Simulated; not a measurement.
Set up this calculation, as the native input.

```yaml
Task: relaxation of cell and atoms
Functional: PBE
Dispersion: D3(BJ)
Potentials_or_basis: built-in PAW
Cutoff: "420 eV (not typed: the program's choice for these potentials)"
k_mesh: 9 × 9 × 5
Occupations: fermi-dirac, width 0.05 eV
Spin: no spin polarisation
```

The system is TiS2.

```xyz
3
Lattice="3.4120 0.0000 0.0000 -1.7060 2.9549 0.0000 0.0000 0.0000 5.6950" Properties=species:S:1:pos:R:3 pbc="T T T"
Ti    0.0000    0.0000    0.0000
S     1.7060    0.9850    4.2713
S     0.0000    1.9699    1.4238
```

One way to write it, as run:

input.yaml

```yaml
crystal:
  lattice:
    - [3.412, 0.0, 0.0]
    - [-1.706, 2.9548786777, 0.0]
    - [0.0, 0.0, 5.695]
  atoms:
    - { symbol: Ti, position: [0.0, 0.0, 0.0] }
    - { symbol: S, position: [0.6666666667, 0.3333333333, 0.75] }
    - { symbol: S, position: [0.3333333333, 0.6666666667, 0.25] }
hamiltonian:
  xc: pbe
  pseudopotentials: { kind: paw }
  dispersion: d3bj
kpoints:
  mp_grid: { grid: [9, 9, 5] }
scf:
  occupations: { method: fermi_dirac, width: 0.05 }
output:
  forces: true
  stress: true
  write_density: true
  write_potential: true
  elf: true
  volumetric_format: npy
relax:
  f_tol: 0.01
  max_steps: 40
  cell: { stress_tol: 0.05 }
```

Potentials or basis: built-in PAW.

Run with:

```console
$ dft run input.yaml --threads 2 --pin off --max-ram 5632MiB --backend cpu --events-out ev --progress --plain --runs-dir out
```

Results of the run:

```yaml
Relaxed_volume: 17.94 Å³/atom
Relaxed_cell: a = 3.357 Å, b = 3.357 Å, c = 5.513 Å, α = 90.00°, β = 90.00°, γ = 120.00°
Space_group_after_relaxing_to_0.05_Å: P-3m1 (No. 164)
Energy_gained_by_relaxing: 9.0 meV/atom
Ionic_steps: 6
Pressure_after_relaxing: 0.0 GPa
Band_gap_on_the_k_mesh: none (metal or under the smearing width)
```

Caveat: the plane-wave basis is chosen anew once the cell has moved, so the energies of steps on either side of that aren't comparable; pairwise dispersion overbinds metals, which lowers pressure and volume.

Run time: 2.8 s on 2 threads of AMD EPYC 9R45 96-Core Processor (Zen 5), with other jobs on the host, peak memory 0.44 GiB.
